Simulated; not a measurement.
Levels of theory for CsCdBr₃ (P6_3/mmc)

All numbers come from an electronic-structure code. The values are computed, non-magnetic, and not measurements.

Structure: CsCdBr₃ (started from an entry of an open crystallographic database), at its r2SCAN minimum. Space group P6_3/mmc (No. 194), hexagonal; a = 7.766 Å, c = 6.764 Å in the conventional setting, 35.33 Å³ an atom. Around Cs lie 12 Br at 3.88–4.07 Å; around Cd lie 6 Br at 2.79 Å; around Br lie 2 Cd at 2.79 Å and 4 Cs at 3.88–4.07 Å.

```yaml
crystal:
  lattice:
    - [7.76606, 0.00000, 0.00000]
    - [-3.88303, 6.72560, 0.00000]
    - [0.00000, 0.00000, 6.76445]
  atoms:
    - { symbol: Cs, position: [0.66667, 0.33333, 0.25000] }
    - { symbol: Cs, position: [0.33333, 0.66667, 0.75000] }
    - { symbol: Cd, position: [0.00000, 0.00000, 0.00000] }
    - { symbol: Cd, position: [0.00000, 0.00000, 0.50000] }
    - { symbol: Br, position: [0.16482, 0.83518, 0.25000] }
    - { symbol: Br, position: [0.32964, 0.16482, 0.75000] }
    - { symbol: Br, position: [0.16482, 0.32964, 0.25000] }
    - { symbol: Br, position: [0.83518, 0.16482, 0.75000] }
    - { symbol: Br, position: [0.67036, 0.83518, 0.25000] }
    - { symbol: Br, position: [0.83518, 0.67036, 0.75000] }
```

On this one geometry the levels give:

| level | k mesh | gap (eV) | kind | edges | least direct gap (eV) | rough cost |
| --- | --- | --- | --- | --- | --- | --- |
| LDA | 6×6×6 | 2.66 | direct | Γ | 2.66 | 25 core-seconds |
| PBE | 6×6×6 | 2.97 | direct | Γ | 2.97 | 50 core-seconds |
| PBE+SOC | 6×6×6 | 2.84 | direct | Γ | 2.84 | 4 core-minutes |
| r2SCAN | 6×6×6 | 3.60 | direct | Γ | 3.60 | 50 core-seconds |
| HSE06 | 3×3×3 | 4.14 | direct | Γ | 4.14 | 7 core-minutes |
| DDH-PBE0 | 3×3×3 | 5.18 | direct | Γ | 5.18 | 13 core-minutes |
| PBE0 | 3×3×3 | 4.83 | direct | Γ | 4.83 | 7 core-minutes |
| Hartree-Fock | 3×3×3 | 10.95 | direct | Γ | 10.95 | 8 core-minutes |

PBE: smearing of 0.02 eV; the others have fixed occupations.
Wave cutoffs: 420 eV, 500 eV (r2SCAN).
Costs come from shared machines and give only the order; PBE's includes the band path. The runs had 4 threads of Intel(R) Xeon(R) 6975P-C (Granite Rapids) (shared host).

The HSE06 gap is direct at Γ: 4.14 eV. Spin-orbit coupling changes the PBE gap by -0.12 eV, to 2.84 eV.

r2SCAN covers 54 % of the step from PBE to HSE06, while HSE06 needs about 8 times r2SCAN's cost (on a coarser mesh). Spin-orbit coupling moves the least or the direct gap by up to 0.12 eV, so it has to be included where a tenth of an eV counts. All these functionals give a gap of the same kind, direct.

PBE (ground state on 6×6×6): The clamped-ion dielectric constant comes out as 3.31 along x and y, 3.53 along z. Born charges, averaged over directions: Cs +1.43, Cd +2.23, Br -1.22 e.

Only the levels marked +SOC include spin-orbit coupling.

The meshes of the hybrids are coarse, so their gaps aren't converged to the digits shown.
